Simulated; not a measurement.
## WN: energy along a strain

WN, P-6m2, a = 2.890 Å, c = 2.830 Å (as given, not relaxed at this level: -5.6 GPa). The structure is a COD entry; whether it is the stable form wasn't checked. The program: PBEsol, PAW, 420 eV, Γ-centred 18×18×16 mesh on 2 atoms, Gaussian smearing 0.15 eV; no spin polarisation. Cell vectors (Å): 2.890 0.000 0.000; -1.445 2.503 0.000; 0.000 0.000 2.830. The cell is strained by x per cent times the pattern (0 0 1 0 0 0) in the order xx yy zz yz xz xy (engineering shears), with fractional coordinates held. y is the free energy over the start, V0 = 10.235 Å³/atom.

```tsv
x (%)	y (meV/atom)
-6.00	108.31
-4.50	60.75
-3.00	27.87
0.00	0.00
1.50	2.65
3.00	?
4.50	35.96
6.00	64.84
```

Task: Fit y = c1 x + c2 x² + c3 x³ to the other rows, get the stiffness along the pattern, and predict the missing energy.

Result: Least squares on the rows shown. y = −1.6274 x + 2.4004 x² − 0.055431 x³. The clamped-ion stiffness p·C·p = 2 × 24.00 eV × 160.2 / 10.235 Å³ = 751 GPa, which is C33 in these axes (second derivative at the start, which stands under stress). At x = 3.00 the fit asked for gives 15.22 meV/atom. The run gave 15.00 meV/atom, so the fit is 0.22 meV/atom too high, within twice the rms miss on the fitted rows (0.19 meV/atom).

The cell has an odd number of electrons and ran without spin polarisation, so a magnetic or disproportionated state may lie lower. Spin–orbit coupling is left out, which can shift energies with elements as heavy as these.

Time and hardware: 8 of the runs behind this (PBEsol single point; inputs of 2 atoms) took 4.6 to 6.9 s of wall time each (median 5.6 s), on one thread (processor not recorded). Launch command: `dft run input.yaml --threads 1 --pin off --max-ram 1228MiB --backend cpu --events-out ev --progress --plain --runs-dir out`. The program was a development build.
